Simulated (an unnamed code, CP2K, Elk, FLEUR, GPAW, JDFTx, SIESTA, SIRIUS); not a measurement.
**TlI: 8 runs at one level of theory**

```
Tl I
1.0
     4.19800    0.00000    0.00000
     0.00000    4.19800    0.00000
     0.00000    0.00000    4.19800
Tl I
1 1
Direct
  0.00000 0.00000 0.00000
  0.50000 0.50000 0.50000
```

Alike in all runs: task band structure; functional LDA; k mesh 6 × 6 × 6; occupations fermi-dirac, width 0.05 eV; no spin polarisation; no spin-orbit coupling. LDA stands for any of its common fits. Pressure is positive in compression and, in plane waves, holds the error of the finite cutoff. Gaps are the smaller of the mesh's and the band path's.

| program and potentials | plane-wave cutoff (eV) | notes | band gap (eV) | pressure (GPa) |
| --- | --- | --- | --- | --- |
| unnamed code, all-electron LAPW, scalar-relativistic | - | - | 1.47 | -2.13 |
| SIESTA, files PseudoDojo sr-lda-0.4.1-standard, DZP (energy shift 0.003 Ry; two zetas on semicore shells) | - | atomic basis | 1.47 | -2.08 |
| Elk, all-electron APW+lo | - | - | 1.47 | - |
| FLEUR, all-electron, FLAPW | - | - | 1.47 | - |
| CP2K, GTH_POTENTIALS Tl GTH-PADE-q13, I GTH-PADE-q7; TZVP-MOLOPT-PBE-GTH basis | - | atomic basis | 1.46 | -1.90 |
| SIRIUS, all-electron FP-LAPW, apw+lo standard | - | - | 1.47 | - |
| GPAW, the program's PAW data sets (release 1.2.1) made for this functional | 600 | - | 1.44 | -2.18 |
| JDFTx, PseudoDojo-SR-LDA-0.4.1-standard with smoothed tails | 952 | - | 1.48 | - |

The band gap spans 1.44 (GPAW, the program's PAW data sets (release 1.2.1) made for this functional) to 1.48 eV (JDFTx, PseudoDojo-SR-LDA-0.4.1-standard with smoothed tails), with all-electron results at 1.47. The pressure spans -2.18 (GPAW, the program's PAW data sets (release 1.2.1) made for this functional) to -1.90 GPa (CP2K, GTH_POTENTIALS Tl GTH-PADE-q13, I GTH-PADE-q7; TZVP-MOLOPT-PBE-GTH basis), with all-electron results at -2.13. Spin-orbit coupling, left out here, moves the band edges of heavy atoms. The paths' points differ, which is worth about 0.01 eV. Rows in atomic bases carry the error of their basis and grid, which can be large.

Differences between rows come from potentials, basis sets and numerical settings, since the functional is the same but for its coding. Runs on potential files found faulty are left out.

Run times (inputs of 2 atoms): LDA band structure in the unnamed code, 14 s on one thread. The hosts were shared with other jobs. The unnamed code was a development build.
